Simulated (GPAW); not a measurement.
# B2W (P6_3/mmc) in GPAW: band structure with LDA

Aim: the band structure of B2W with LDA.

Everything below comes from runs of GPAW 26.7.0. Logs are shortened: lines on timing, memory, paths and dates and some standing lists are left out, and cuts for length are marked. The log counts tension as positive stress, the text compression.

### Step 1. The structure

It takes space group P6_3/mmc (No. 194, hexagonal). Conventional cell: a = 2.983 Å, b = 2.983 Å, c = 13.879 Å, α = 90.00°, β = 90.00°, γ = 120.00°. Around W (site symmetry 3m) lie 10 B at 2.25 to 2.33 Å. B (site symmetry -6m2) has 3 B at 1.72 Å as nearest neighbours. B (site symmetry -6m2) is surrounded by 3 B at 1.72 Å. Around B (site symmetry 3m) lie 3 B at 1.85 Å.

### Step 2. Band structure, LDA

File run.py:

```python
from ase import Atoms
from ase.dft.bandgap import bandgap
from ase.io import write
from ase.units import GPa
from gpaw import GPAW, PW

atoms = Atoms(['W', 'W', 'W', 'W', 'B', 'B', 'B', 'B', 'B', 'B', 'B', 'B'],
              cell=[[2.9831, 0.0, 0.0],
                    [-1.49155, 2.583440382, 0.0],
                    [0.0, 0.0, 13.879]],
              scaled_positions=[[0.6666666667, 0.3333333333, 0.86241],
                                [0.3333333333, 0.6666666667, 0.36241],
                                [0.6666666667, 0.3333333333, 0.63759],
                                [0.3333333333, 0.6666666667, 0.13759],
                                [0.0, 0.0, 0.75],
                                [0.0, 0.0, 0.25],
                                [0.6666666667, 0.3333333333, 0.25],
                                [0.3333333333, 0.6666666667, 0.75],
                                [0.6666666667, 0.3333333333, 0.0243],
                                [0.3333333333, 0.6666666667, 0.5243],
                                [0.6666666667, 0.3333333333, 0.4757],
                                [0.3333333333, 0.6666666667, 0.9757]],
              pbc=True)

calc = GPAW(mode=PW(800),
            xc='LDA',
            kpts={'size': (7, 7, 2), 'gamma': True},
            occupations={'name': 'fermi-dirac', 'width': 0.05},
            nbands=72,
            convergence={'density': 1e-05, 'energy': 1e-05},
            maxiter=150,
            txt='gpaw.txt')
atoms.calc = calc
energy = atoms.get_potential_energy()
forces = atoms.get_forces()
stress = atoms.get_stress()
calc.write('gs.gpw')
write('result.traj', atoms)
print(f'Energy: {energy:.6f} eV')
print('Forces (eV/A):')
print(forces.round(4))
print('Stress (GPa):', (stress / GPa).round(3))
print('Fermi level:', round(calc.get_fermi_level(), 4), 'eV')
print(f'Gap: {bandgap(calc)[0]:.4f} eV, direct: {bandgap(calc, direct=True)[0]:.4f} eV')

path = atoms.cell.bandpath('GMKGALHA,LM,KH', npoints=80, eps=1e-4)
bs_calc = calc.fixed_density(kpts=path, symmetry='off', nbands=100,
                             convergence={'bands': 'CBM+6.0', 'eigenstates': 1e-6}, txt='bands.txt')
bs = bs_calc.band_structure()
bs.write('bs.json')
print(f'Gap on the path: {bandgap(bs_calc)[0]:.4f} eV')
```

Potentials or basis: the program's PAW data sets (release 1.2.1) made for this functional, pw.

The run is started by

```sh
$ OMP_NUM_THREADS=1 python run.py
```

gpaw.txt:

```text
__  _  _
 | _ |_)|_||  |
 |__||  | ||/\| - 26.7.0

Input parameters:
  mode=PW(ecut=800.0),
  convergence={'density': 1e-05, 'energy': 1e-05},
  kpts=MonkhorstPack(size=(7, 7, 2), gamma=True),
  maxiter=150,
  nbands=72,
  occupations=Occupations(name='fermi-dirac', width=0.05),
  xc=XC(name='LDA')

Diagonalizing LCAO Hamiltonian
Converting LCAO to pw mode

        B

           W

        B
       B
           W
        B

           B
        W

       B   B
        W

           B

Atoms  # Å, Bohr magnetons
|    | symbol |         x |        y |         z |    initial magnetic moments |
|----|--------|-----------|----------|-----------|-----------------------------|
|  0 |      W |  1.491550 | 0.861147 | 11.969388 | ( 0.0000,  0.0000,  0.0000) |
|  1 |      W | -0.000000 | 1.722294 |  5.029888 | ( 0.0000,  0.0000,  0.0000) |
|  2 |      W |  1.491550 | 0.861147 |  8.849112 | ( 0.0000,  0.0000,  0.0000) |
|  3 |      W | -0.000000 | 1.722294 |  1.909612 | ( 0.0000,  0.0000,  0.0000) |
|  4 |      B |  0.000000 | 0.000000 | 10.409250 | ( 0.0000,  0.0000,  0.0000) |
|  5 |      B |  0.000000 | 0.000000 |  3.469750 | ( 0.0000,  0.0000,  0.0000) |
|  6 |      B |  1.491550 | 0.861147 |  3.469750 | ( 0.0000,  0.0000,  0.0000) |
|  7 |      B | -0.000000 | 1.722294 | 10.409250 | ( 0.0000,  0.0000,  0.0000) |
|  8 |      B |  1.491550 | 0.861147 |  0.337260 | ( 0.0000,  0.0000,  0.0000) |
|  9 |      B | -0.000000 | 1.722294 |  7.276760 | ( 0.0000,  0.0000,  0.0000) |
| 10 |      B |  1.491550 | 0.861147 |  6.602240 | ( 0.0000,  0.0000,  0.0000) |
| 11 |      B | -0.000000 | 1.722294 | 13.541740 | ( 0.0000,  0.0000,  0.0000) |

Unit cell  # Å
| periodic |         x |        y |         z |   lengths |     angles |
|----------|-----------|----------|-----------|-----------|------------|
|      yes |  2.983100 | 0.000000 |  0.000000 |  2.983100 |  90.000000 |
|      yes | -1.491550 | 2.583440 |  0.000000 |  2.983100 |  90.000000 |
|      yes |  0.000000 | 0.000000 | 13.879000 | 13.879000 | 120.000000 |

Number of symmetries: 12
Symmetry operations  # r_c * U_cc + t_c -> r_c
|    | kind |            matrix            |
|----|------|------------------------------|
|  0 |  σ   |  1, 1, 0,  0,-1, 0,  0, 0, 1 |
|  1 |  S6  |  1, 1, 0, -1, 0, 0,  0, 0,-1 |
|  2 |  E   |  1, 0, 0,  0, 1, 0,  0, 0, 1 |
|  3 |  C2  |  1, 0, 0, -1,-1, 0,  0, 0,-1 |
|  4 |  C2  |  0, 1, 0,  1, 0, 0,  0, 0,-1 |
|  5 |  C3  |  0, 1, 0, -1,-1, 0,  0, 0, 1 |
|  6 |  S6  |  0,-1, 0,  1, 1, 0,  0, 0,-1 |
|  7 |  σ   |  0,-1, 0, -1, 0, 0,  0, 0, 1 |
|  8 |  σ   | -1, 0, 0,  1, 1, 0,  0, 0, 1 |
|  9 |  i   | -1, 0, 0,  0,-1, 0,  0, 0,-1 |
| 10 |  C3  | -1,-1, 0,  1, 0, 0,  0, 0, 1 |
| 11 |  C2  | -1,-1, 0,  0, 1, 0,  0, 0,-1 |

BZ-sampling:
  Number of BZ points: 98
  Number of IBZ points: 16

  Monkhorst-Pack size: [7, 7, 2]
  Monkhorst-Pack shift: [0.0, 0.0, 0.25]

K-points  # in reciprocal-cell coordinates
|     |                                coordinates |     weight |
|-----|--------------------------------------------|------------|
|   0 | (  0.00000000,   0.00000000,   0.00000000) | 0.01020408 |
|   1 | (  0.00000000,   0.00000000,   0.50000000) | 0.01020408 |
|   2 | (  0.14285714,   0.00000000,   0.00000000) | 0.06122449 |
|   3 | (  0.14285714,   0.00000000,   0.50000000) | 0.06122449 |
|   4 | (  0.28571429,  -0.14285714,   0.00000000) | 0.06122449 |
|   5 | (  0.28571429,  -0.14285714,   0.50000000) | 0.06122449 |
|   6 | (  0.28571429,   0.00000000,   0.00000000) | 0.06122449 |
|   7 | (  0.28571429,   0.00000000,   0.50000000) | 0.06122449 |
|   8 | (  0.42857143,  -0.14285714,   0.00000000) | 0.12244898 |
|   9 | (  0.42857143,  -0.14285714,   0.50000000) | 0.12244898 |
| ... |                                            |            |
|  15 | (  0.42857143,   0.42857143,   0.50000000) | 0.06122449 |

Plane wave coefficients: 5512
Cutoff: 800.0 eV

Spin-components: 1 (collinear spins)
Bands:           72
Projectors:      64
Spin-degeneracy: 2
Datatype:        complex128

Parallelization:
  kpt:    1
  domain: 1
  band:   1

Density:
  Valence electrons: 80.0
  Components: 1
  Grid points: [20 20 96]
  Charge: 0.0  # |e|

Potential:
  Grid points: [20 20 96]

species:
  W:
    name:    Tungsten
    Z:       74.0
    valence: 14
    core:    60
    charge:  0.0  # [|e|]
    compensation charges:
      type: gauss
      rc: 0.40  # [Å]
      lmax: 2
    cutoffs:
      filter: 2.36  # [Å]
      core: 3.02  # [Å]
    projectors
    | kind |    occ | energy [eV] | rcut [Å] |
    |------|--------|-------------|----------|
    |   5s |  2.000 |     -79.053 |    1.344 |
    |   6s |  2.000 |      -5.886 |    1.344 |
    |   5p |  6.000 |     -43.417 |    1.355 |
    |   6p |  0.000 |      -1.469 |    1.355 |
    |   5d |  4.000 |      -4.693 |    1.228 |
    |    d |        |      22.518 |    1.228 |

    Using partial waves for W as LCAO basis

  B:
    name:    Boron
    Z:       5.0
    valence: 3
    core:    2
    charge:  0.0  # [|e|]
    compensation charges:
      type: gauss
      rc: 0.20  # [Å]
      lmax: 2
    cutoffs:
      filter: 1.14  # [Å]
      core: 1.42  # [Å]
    projectors
    | kind |    occ | energy [eV] | rcut [Å] |
    |------|--------|-------------|----------|
    |   2s |  2.000 |      -9.383 |    0.635 |
    |   2p |  1.000 |      -3.714 |    0.635 |
    |    s |        |      17.828 |    0.635 |
    |    p |        |      23.498 |    0.635 |
    |    d |        |       0.000 |    0.635 |

    Using partial waves for B as LCAO basis

Reference energy: -1759365.339127  # eV

eigensolver:
  PPCG
  Converge bands: occupied
  niter=2

density mixing:
  MSR1-Mixer
  Pratt-step length: 0.05
  Maximum mixing coefficient: 0.75
  Old densities: 10
  SVD Regularization: 0.005
  Good broyden scale: 1.0
  Trust region scale: 1.0
  Backstep threshold: 4.0
  History deletion threshold: 6.0
  Fourier metric: weight=20.0, sigma=0.015

occupation numbers:
  Fermi-Dirac:
    width: 0.0500  # eV

poisson solver:
  ecut: 6400.0  # eV

xc functional:
  name: None

convergence criteria:
- Maximum integral of absolute [dens]ity change: 1e-05 electrons / valence electron
- Maximum [total energy] change in last 3 cyles: 1e-05 eV / valence electron
- Maximum integral of absolute [eigenst]ate change: 4e-08 eV^2 / valence electron
maximum number of iterations: 150

SCF iterations
|iter     | |      energy | eigst |  dens |
|---------|-|-------------|-------|-------|
|iter:   1| | -122.020532 | +0.23 |       |
|iter:   2| | -120.130809 | -1.68 | -0.94 |
|iter:   3| | -116.417957 | -0.86 | -1.00 |
|iter:   4| | -116.635494 | -1.53 | -1.48 |
|iter:   5| | -115.608543 | -2.03 | -1.50 |
|iter:   6| | -115.611653 | -3.19 | -1.94 |
|iter:   7| | -115.611560 | -4.42 | -2.74 |
|iter:   8| | -115.611685c| -5.57 | -3.28 |
|iter:   9| | -115.611691c| -6.75 | -3.92 |
|iter:  10| | -115.611692c| -7.53c| -4.76 |
|iter:  11| | -115.611692c| -7.99c| -4.76 |
|iter:  12| | -115.611692c| -8.34c| -4.87 |
|iter:  13| | -115.611692c| -9.11c| -6.02c|

Converged in 13 steps
Energy contributions relative to reference atoms: (reference = -1759365.339127)

Energy contributions:
  Kinetic:         104.345688
  Coulomb:         -93.930537
  Zero:             -0.254975
  External:          0.000000
  Xc:             -125.757648
  Entropy:          -0.028439
  Spinorbit:         0.000000
  ----------------------------
  Free energy:    -115.625911
  Extrapolated:   -115.611692

dipole moment: (-4.588842, -7.948107, 0.000101)  # |e|*Ang

Fermi level: 14.104
Eigenvalues  # (at kpt = [0.000, 0.000, 0.000])
| band index |      eig [eV] | occ [0-2] |
|------------|---------------|-----------|
|          0 |       -60.162 |     2.000 |
|        ... |               |           |
|         34 |        12.179 |     2.000 |
|         35 |        12.179 |     2.000 |
|         36 |        12.504 |     2.000 |
|         37 |        12.504 |     2.000 |
|         38 |        12.662 |     2.000 |
|         39 |        13.045 |     2.000 |
[... 8 lines left out ...]
|         48 |        16.805 |     0.000 |
|         49 |        16.805 |     0.000 |
|        ... |               |           |
|         71 |        27.773 |     0.000 |

No gap
No difference between direct/indirect transitions

Forces  # eV/Ang
|        x |        y |        z |
|----------|----------|----------|
|  0.00000 |  0.00000 |  0.77093 |  # W    0
|  0.00000 |  0.00000 |  0.77087 |  # W    1
| -0.00000 |  0.00000 | -0.77087 |  # W    2
|  0.00000 |  0.00000 | -0.77093 |  # W    3
|  0.00000 | -0.00000 |  0.00001 |  # B    4
|  0.00000 |  0.00000 | -0.00001 |  # B    5
| -0.00000 |  0.00000 | -0.00001 |  # B    6
|  0.00000 | -0.00000 |  0.00001 |  # B    7
|  0.00000 |  0.00000 | -0.28829 |  # B    8
| -0.00000 |  0.00000 | -0.28829 |  # B    9
|  0.00000 | -0.00000 |  0.28829 |  # B   10
| -0.00000 |  0.00000 |  0.28829 |  # B   11

Stress tensor  # eV/Ang^3
|         x |         y |         z |
|-----------|-----------|-----------|
| -0.003317 |  0.000000 |  0.000000 |
| -0.000000 | -0.003317 | -0.000000 |
|  0.000000 | -0.000000 |  0.039163 |

# Writing to gs.gpw (mode='')
```

Run time: 10 min. Hardware: 1 thread of Arm Neoverse V2, shared host; peak memory 1.3 GiB.

Results:

```
Free energy             : -115.6259 eV
Pressure                : -1.7 GPa
Largest force           : 0.771 eV/Å
Band gap along the path : none (metal or under the smearing width)
```

Forces on the atoms (eV/Å):
```
W    0.000  0.000  0.771
W    0.000  0.000  0.771
W    0.000  0.000 -0.771
W    0.000  0.000 -0.771
B    0.000  0.000  0.000
B    0.000  0.000  0.000
B    0.000  0.000  0.000
B    0.000  0.000  0.000
B    0.000  0.000 -0.288
B    0.000  0.000 -0.288
B    0.000  0.000  0.288
B    0.000  0.000  0.288
```

Levels at the corners of the path, in eV from the Fermi level:
```
point  band 36  band 37  band 38  band 39  band 40  band 41  band 42  band 43  band 44  band 45
    Γ    -1.93    -1.60    -1.60    -1.44    -1.06    -0.55    -0.55     0.53     0.53     0.90
    M    -2.80    -2.77    -2.73    -0.27     1.75     2.17     2.51     2.52     2.82     2.88
    K    -3.97    -2.68    -2.36    -0.64     1.13     1.13     1.21     2.08     2.34     2.34
    Γ    -1.93    -1.60    -1.60    -1.44    -1.06    -0.55    -0.55     0.53     0.53     0.90
    A    -1.72    -1.72    -1.72    -1.26    -1.26    -0.21    -0.21    -0.21    -0.21     1.22
    L    -3.13    -2.82    -2.82     0.63     0.63     2.09     2.09     2.81     2.81     3.07
    H    -3.68    -2.55    -2.55     0.05     0.05     1.44     1.44     1.56     1.56     2.85
    A    -1.72    -1.72    -1.72    -1.26    -1.26    -0.21    -0.21    -0.21    -0.21     1.22
    L    -3.13    -2.82    -2.82     0.63     0.63     2.09     2.09     2.81     2.81     3.07
    M    -2.80    -2.77    -2.73    -0.27     1.75     2.17     2.51     2.52     2.82     2.88
    K    -3.97    -2.68    -2.36    -0.64     1.13     1.13     1.21     2.08     2.34     2.34
    H    -3.68    -2.55    -2.55     0.05     0.05     1.44     1.44     1.56     1.56     2.85
```

Caveat: spin-orbit coupling is left out, which moves the levels of the heavy elements.
